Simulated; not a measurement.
**Two inputs for SO3**

Cell: an entry of the Crystallography Open Database (COD), ions relaxed with PBE at fixed cell.

Space group P2_1/c (No. 14); a = 6.2000, b = 4.0600, c = 9.3100 Å, β = 109.83°.

| site | Wyckoff | site symmetry | x | y | z |
| --- | --- | --- | --- | --- | --- |
| S | 4e | 1 | 0.1794 | 0.0343 | 0.2932 |
| O5 | 4e | 1 | 0.0035 | 0.2843 | 0.1675 |
| O9 | 4e | 1 | 0.2852 | 0.2029 | 0.4333 |
| O13 | 4e | 1 | 0.2944 | 0.8654 | 0.2066 |

One atom of each set is listed.

Reference run. Computed with an electronic-structure code: DFT, PBE, plane waves and PAW, scalar-relativistic, 420 eV cutoff, Γ-centred 3×5×2 k-points, Fermi–Dirac smearing 0.02 eV.

Problem. The input is changed as follows: `basis.ecutwfc`: not typed → 250 eV. What happens to V_zz (10²¹ V/m²) and η?

Solution. 

```csv
site,V_zz reference,η reference,V_zz changed,η changed
S,-9.55,0.40,-8.72,0.41
O5,17.02,0.70,15.17,0.71
O9,11.72,0.12,10.91,0.13
O13,11.72,0.11,10.91,0.12
```

The largest change of V_zz is on O5, from 17.02 to 15.17. In per cent, |V_zz| changes by -9 on S, -11 to -7 on O (all sites that start above 0.5). At these positions, which the reference run relaxed to, the changed run has forces up to 1.0 eV/Å, so its atoms aren't at their own equilibrium. Its pressure is 7 GPa, against 2 GPa in the reference run. New warnings: cutoff below recommended. In the changed run the cutoff of 250 eV lies below the one recommended for these PAW files, so its values aren't converged ones.

Timing: of two timed runs behind this (inputs of 16 atoms), the shorter took 5.4 s of wall time and the longer 34 s, on one thread of Intel Xeon 6975P-C (Granite Rapids). Launch command: `dft run input.yaml --threads 1 --pin off --max-ram 3072MiB --backend cpu --events-out ev --progress --plain --runs-dir out`. The hosts were shared with other jobs. The program was a development build.
